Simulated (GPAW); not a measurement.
# NbCo3: band structure with PBEsol

The system is NbCo3.

```xyz
4
Lattice="3.6145 0.0000 0.0000 0.0000 3.6145 0.0000 0.0000 0.0000 3.6145" Properties=species:S:1:pos:R:3 pbc="T T T"
Nb    0.0000    0.0000    0.0000
Co    0.0000    1.8072    1.8072
Co    1.8072    0.0000    1.8072
Co    1.8072    1.8072    0.0000
```

The cell comes from a database or a generator and needn't be the stable form of this composition.

| Item | Value |
| --- | --- |
| Program | GPAW 26.7.0 |
| Task | band structure |
| Functional | PBEsol |
| Potentials or basis | PAW data sets generated in the run's folder for this functional |
| Cutoff | 600 eV |
| Basis | pw |
| k mesh | 6 × 6 × 6 |
| Occupations | fermi-dirac, width 0.05 eV |
| Spin | collinear spin, ferromagnetic start |
| Starting moments | [0.0, 2.0, 2.0, 2.0] μB |
| Maxiter | 150 |
| Band path | GXMGRX,MR |
| Band points | 100 |

```yaml
Pressure: -5.9 GPa
Band_gap_along_the_path: none (metal or under the smearing width)
Net_moment: 0.00 μB per cell
```

Levels at the corners of the path, in eV from the Fermi level:
Spin up:
| point | band 17 | band 18 | band 19 | band 20 | band 21 | band 22 | band 23 | band 24 |
| --- | --- | --- | --- | --- | --- | --- | --- | --- |
| Γ | 0.22 | 0.52 | 0.52 | 0.52 | 2.38 | 2.38 | 3.18 | 3.18 |
| X | -0.77 | -0.77 | -0.75 | -0.06 | 0.52 | 0.62 | 0.62 | 1.57 |
| M | -1.10 | -0.91 | -0.91 | -0.68 | -0.49 | 1.29 | 1.29 | 2.00 |
| Γ | 0.22 | 0.52 | 0.52 | 0.52 | 2.38 | 2.38 | 3.18 | 3.18 |
| R | -0.40 | 0.29 | 0.29 | 0.29 | 1.00 | 1.00 | 1.00 | 1.95 |
| X | -0.77 | -0.77 | -0.75 | -0.06 | 0.52 | 0.62 | 0.62 | 1.57 |
| M | -1.10 | -0.91 | -0.91 | -0.68 | -0.49 | 1.29 | 1.29 | 2.00 |
| R | -0.40 | 0.29 | 0.29 | 0.29 | 1.00 | 1.00 | 1.00 | 1.95 |
Spin down:
```
point  band 17  band 18  band 19  band 20  band 21  band 22  band 23  band 24
    Γ     0.22     0.52     0.52     0.52     2.38     2.38     3.18     3.18
    X    -0.77    -0.77    -0.75    -0.06     0.52     0.62     0.62     1.57
    M    -1.10    -0.91    -0.91    -0.68    -0.49     1.29     1.29     2.00
    Γ     0.22     0.52     0.52     0.52     2.38     2.38     3.18     3.18
    R    -0.40     0.29     0.29     0.29     1.00     1.00     1.00     1.95
    X    -0.77    -0.77    -0.75    -0.06     0.52     0.62     0.62     1.57
    M    -1.10    -0.91    -0.91    -0.68    -0.49     1.29     1.29     2.00
    R    -0.40     0.29     0.29     0.29     1.00     1.00     1.00     1.95
```

It took 4.4 min on 1 thread of Arm Neoverse V2, with other jobs on the host, peak memory 0.55 GiB.

Caveat: the starting moments collapsed, and a magnetic state may lie lower.
